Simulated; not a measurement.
A run of the program is set up as follows.

File input.yaml:

```yaml
crystal:
  lattice:
    - [2.3988000139, 1.3849478338, 4.4627087]
    - [-2.3988000139, 1.3849478338, 4.4627087]
    - [0.0, -2.7698956675, 4.4627087]
  atoms:
    - { symbol: Al, position: [0.69319815, 0.69319815, 0.69319815] }
    - { symbol: Al, position: [0.30680185, 0.30680185, 0.30680185] }
    - { symbol: Al, position: [0.5, 0.5, 0.5] }
    - { symbol: Al, position: [0.0, 0.0, 0.0] }
    - { symbol: O, position: [0.10797252, 0.39603771, 0.72036147] }
    - { symbol: O, position: [0.27963853, 0.89202748, 0.60396229] }
    - { symbol: O, position: [0.60396229, 0.27963853, 0.89202748] }
    - { symbol: O, position: [0.39603771, 0.72036147, 0.10797252] }
    - { symbol: O, position: [0.72036147, 0.10797252, 0.39603771] }
    - { symbol: O, position: [0.89202748, 0.60396229, 0.27963853] }
hamiltonian:
  xc: revpbe
  pseudopotentials: { kind: paw }
kpoints:
  mp_grid: { grid: [7, 7, 7] }
scf:
  occupations: { method: fermi_dirac, width: 0.05 }
output:
  forces: true
  stress: true
  eigenvalues: true
relax:
  f_tol: 0.01
  max_steps: 40
  cell: { stress_tol: 0.05 }
```

Potentials or basis: built-in PAW.

Launch:

```bash
$ dft run input.yaml --threads 4 --pin off --max-ram 11264MiB --backend cpu --events-out ev --progress --plain --runs-dir out
```

(1) Estimate the space group after relaxing (to 0.05 Å).

(2) Predict the band gap on the k mesh.

(3) What does it give for the relaxed cell?

Results:

(1) R-3 (No. 148).

(2) 5.57 eV, indirect (least direct gap 5.58 eV).

(3) a = 5.357 Å, b = 5.357 Å, c = 5.357 Å, α = 54.13°, β = 54.13°, γ = 54.13°.

Caveat: odd divisions of the mesh miss points on the zone boundary, where band edges often lie, so the gap on the mesh can be too wide; the plane-wave basis is chosen anew once the cell has moved, so the energies of steps on either side of that aren't comparable.

A run of the revPBE cell relaxation behind this (10 atoms in its input) took 33 s (wall time) on 4 threads of Arm Neoverse V2, with a peak memory of 0.47 GiB. The host was shared, and the program was a development build.
